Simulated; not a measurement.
**NaCl: a single-point run**

Wanted: a converged single-point run for NaCl, and a check of what comes out. The structure is shown as the input types it.

Program: an electronic-structure code. Level of theory: DFT, LDA, all-electron LAPW, scalar-relativistic. These are calculated values, not measurements.

**1. The starting structure**

The structure is cubic, space group Pm-3m (No. 221). The conventional cell has a = 2.860 Å, b = 2.860 Å, c = 2.860 Å, α = 90.00°, β = 90.00°, γ = 90.00°. Na (site symmetry m-3m) is surrounded by 8 Cl at 2.48 Å. Cl (site symmetry m-3m) has 8 Na at 2.48 Å as nearest neighbours.

As a file:

```
Na Cl
1.0
     2.86000    0.00000    0.00000
     0.00000    2.86000    0.00000
     0.00000    0.00000    2.86000
Na Cl
1 1
Direct
  0.00000 0.00000 0.00000
  0.50000 0.50000 0.50000
```

**2. The run**

Contents of input.yaml:

```yaml
crystal:
  lattice:
    - [2.86, 0.0, 0.0]
    - [0.0, 2.86, 0.0]
    - [0.0, 0.0, 2.86]
  atoms:
    - { symbol: Na, position: [0.0, 0.0, 0.0] }
    - { symbol: Cl, position: [0.5, 0.5, 0.5] }
kpoints:
  mp_grid: { grid: [9, 9, 9] }
  band_path:
    path:
      - [0.0, 0.0, 0.0]
      - [0.0, 0.5, 0.0]
      - [0.5, 0.5, 0.0]
      - [0.0, 0.0, 0.0]
      - [0.5, 0.5, 0.5]
      - [0.0, 0.5, 0.0]
      - [0.5, 0.5, 0.5]
      - [0.5, 0.5, 0.0]
    npoints: 5
scf:
  occupations: { method: fermi_dirac, width: 0.03 }
  mixing: { algorithm: broyden, beta: 1.0, ndim: 1, preconditioner: none }
  max_iter: 75
hamiltonian:
  xc: lda
  pseudopotentials: { kind: all_electron, lapw: { basis_error: 0.0005 } }
output:
  forces: true
  stress: true
  eigenvalues: true
```

The run is started by

```console
$ dft run input.yaml --threads 1 --pin off --max-ram 2048MiB --backend cpu --events-out ev --progress --plain --runs-dir out
```

**Question.** How will this run end, and is anything wrong with its input?

The run converged and reported no error. It gives a pressure of 54 GPa, which is large; a structure far from rest gives such values too, whatever the setting.

In the input, scf.mixing.algorithm is broyden; scf.mixing.beta is 1.0; scf.mixing.ndim is 1; scf.mixing.preconditioner is none. What could go wrong: mixing too aggressive. Here it converged all the same; such a setting changes the road, not the converged state. Several mixing settings were changed at once, so this run can't tell how much each is to blame.

The test: delete scf.mixing.algorithm, scf.mixing.beta, scf.mixing.ndim and scf.mixing.preconditioner (the default then holds).

Run times: of two timed runs behind this (inputs of 2 atoms), the shorter took 8.4 s of wall time and the longer 9.5 s, on one thread of Intel Xeon Platinum 8375C (Ice Lake). The hosts were shared, and the program was a development build.
